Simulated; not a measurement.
Calculated gradients around a point defect for CdTe with a Cd vacancy

Defect: a Cd vacancy, cell charge -2, 53 atoms; a supercell of CdTe (zinc blende type, F-43m) built from a COD entry (the entry's cell lengths or inner coordinates differ somewhat from later room-temperature determinations), with all atoms left at the host's positions.

Space group F-43m (No. 216); a = 19.2300 Å.

```csv
site,Wyckoff,site symmetry,x,y,z
Cd1,48h,..m,0.1667,0.0000,0.1667
Cd4,16e,.3m,0.3333,0.8333,0.1667
Cd8,16e,.3m,0.6667,0.6667,0.3333
Cd14,24f,2.mm,0.5000,0.6667,0.5000
Te27,16e,.3m,0.0833,0.9167,0.0833
Te28,24g,2.mm,0.2500,0.9167,0.2500
Te32,48h,..m,0.5833,0.7500,0.4167
Te40,16e,.3m,0.4167,0.5833,0.4167
Te53,4c,-43m,0.7500,0.2500,0.7500
```

One atom of each set is listed; the run and its k-mesh use a cell of 53 atoms with edges of 13.60, 13.60, 13.60 Å.

The vacancy sits at fractional position (0.0000, 0.0000, 0.0000).

All values are calculated (DFT, PBE, plane waves and PAW, scalar-relativistic, 420 eV cutoff, Γ-centred 2×2×2 k-points, Fermi–Dirac smearing 0.01 eV, cell charge -2), not measured.

V_zz is the principal component of the electric field gradient with the largest magnitude, and η = (V_xx − V_yy)/V_zz.

(1) What gradients do the nuclei at and around the defect feel?

Results:

(1) The run is not spin-polarised.

| site | atoms alike | distance (Å) | to the next image (Å) | V_zz (10²¹ V/m²) | η |
| --- | --- | --- | --- | --- | --- |
| Te27 | 4 | 2.78 | 11.44 | -31.3 | 0.00 |
| Cd1 | 12 | 4.53 | 9.07 | -2.95 | 0.50 |
| Te32 | 12 | 5.31 | 9.48 | 3.25 | 0.28 |
| Cd14 | 6 | 6.41 | 10.14 | -0.44 | 0.77 |
| Te28 | 6 | 6.99 | 6.99 | -6.42 | 0.34 |
| Cd4 | 4 | 7.85 | 7.85 | 0.81 | 0.00 |
| Te53 | 1 | 8.33 | 8.33 | 0.00 | – |

The nearest sites are listed, then the nearest (where missing) and the farthest of each element: 7 of 9 sites, with |V_zz| up to 0.65 on the others.

In the pure host every site is cubic and has no gradient, so all of these come from the defect and its images.

The defect repeats with the cell of 53 atoms, so it feels its images. Te28, Cd4 and Te53 lie about as near to a second image as to the first, so V_zz and η there (zeros too) aren't those beside a lone defect. A uniform background compensates the cell's charge. Without spin–orbit coupling the gradients at and beside Te can be off by some per cent, at some sites by more. With a gap of 0.6 eV on this mesh, small gradients can still move by 0.1 × 10²¹ V/m² or more as the k-mesh gets denser. The neighbours have not yet relaxed around the defect (largest force 0.60 eV/Å), and relaxing can change the values around it severalfold.

Time and hardware: the run behind this (53 atoms in its input) took 2.4 min on 4 threads of Arm Neoverse V1, with a peak memory of 5.8 GiB. Launch command: `dft run input.yaml --threads 4 --pin off --max-ram 10240MiB --backend cpu --events-out ev --progress --plain --runs-dir out`. The machine was shared with other jobs. The program was a development build.
